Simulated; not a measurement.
# Cu3Au: the cost of one run

Program: an electronic-structure code. Level of theory: DFT LDA, scalar-relativistic. These are calculated values, not measurements.

### Step 1. Starting point

Symmetry: Pm-3m, No. 221, cubic system. The conventional cell has a = 3.740 Å, b = 3.740 Å, c = 3.740 Å, α = 90.00°, β = 90.00°, γ = 90.00°. Around Cu (site symmetry 4/mmm) lie 8 Cu at 2.64 Å and 4 Au at 2.64 Å. Au (site symmetry m-3m) is surrounded by 12 Cu at 2.64 Å.

Coordinates:

```xyz
4
Lattice="3.7400 0.0000 0.0000 0.0000 3.7400 0.0000 0.0000 0.0000 3.7400" Properties=species:S:1:pos:R:3 pbc="T T T"
Cu    0.0000    1.8700    1.8700
Cu    1.8700    0.0000    1.8700
Cu    1.8700    1.8700    0.0000
Au    0.0000    0.0000    0.0000
```

Atoms are numbered in the order of the input: Cu1, Cu2, Cu3, Au4.

### Step 2. The deformed structure

Space group Pm-3m before, P4/mmm after.

### Step 3. LAPW, all electrons

File input.yaml:

```yaml
crystal:
  lattice:
    - [3.74, 0.0, 0.0]
    - [0.0, 3.74, 0.0]
    - [0.0, 0.0, 3.7026]
  atoms:
    - { symbol: Cu, position: [0.0, 0.5, 0.5] }
    - { symbol: Cu, position: [0.5, 0.0, 0.5] }
    - { symbol: Cu, position: [0.5, 0.5, 0.0] }
    - { symbol: Au, position: [0.0, 0.0, 0.0] }
kpoints:
  mp_grid: { grid: [9, 9, 9] }
  band_path:
    path:
      - [0.0, 0.0, 0.0]
      - [0.0, 0.5, 0.0]
      - [0.5, 0.5, 0.0]
      - [0.0, 0.0, 0.0]
      - [0.0, 0.0, 0.5]
      - [0.0, 0.5, 0.5]
      - [0.5, 0.5, 0.5]
      - [0.0, 0.0, 0.5]
      - [0.0, 0.5, 0.0]
    npoints: 5
scf:
  occupations: { method: fermi_dirac, width: 0.08 }
hamiltonian:
  xc: lda
  pseudopotentials: { kind: all_electron, lapw: { basis_error: 0.001 } }
output:
  forces: true
  stress: true
  eigenvalues: true
```

Started as:

```console
> dft run input.yaml --threads 1 --pin off --max-ram 4096MiB --backend cpu --events-out ev --progress --plain --runs-dir out
```

Q: Estimate wall time and peak memory on 1 thread of Arm Neoverse V1, shared host.

About 2.6 min, with a peak of 0.81 GiB.
